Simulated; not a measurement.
**SrFe₂As₂, a database entry at a rescaled volume**

```xyz
5
Lattice="-2.7986 2.7681 0.0000 0.0000 2.7681 6.1691 2.7986 2.7681 0.0000" Properties=species:S:1:pos:R:3 pbc="T T T"
Sr    0.0000    0.0000    0.0000
Fe   -1.3993    4.1521    3.0845
Fe    1.3993    4.1521    3.0845
As    0.0000    5.5362    4.4565
As    0.0000    2.7681    1.7125
```

The numbers come from plane-wave PAW DFT: PBE, no spin polarisation, 420 eV, 8×8×8 Γ-centred k points, fermi-dirac occupations (width 0.1 eV). Nothing was relaxed.

Problem. How is the charge shared?

Solution. Bader charges in e: Sr +1.37, Fe +0.19, As -0.88. In the mean Sr gives up most and As takes most.

Problem. What does the stress say?

Solution. The pressure is -5.8 GPa (compression positive), so with the atoms held at these fractions the cell would first shrink; the forces are large, so a full relaxation may end otherwise. The principal stresses -6.7, -5.9, -4.7 GPa differ, so its shape would change too.

Problem. Describe some of the short contacts.

Solution. Fe–As at 2.40 Å: least valence density 0.48 e/Å³ and ELF 0.37 there. Fe–Fe at 2.77 Å: least valence density 0.26 e/Å³ and ELF 0.36 there. Sr–As at 3.25 Å: least valence density 0.11 e/Å³ and ELF 0.10 there. Both are smooth PAW fields, read partly inside the augmentation spheres.

Problem. Metal or insulator?

Solution. It is a metal, with about 4.8 states/eV a cell as the mean within 0.25 eV of the Fermi level, mostly Fe d (83 %).

Origin: a database entry at a rescaled volume. Caveats: no spin polarisation, so a magnetic state may lie lower.

Timing: the run behind this (5 atoms in its input) took 49 s of wall time on one thread (processor not recorded). The program was a development build.
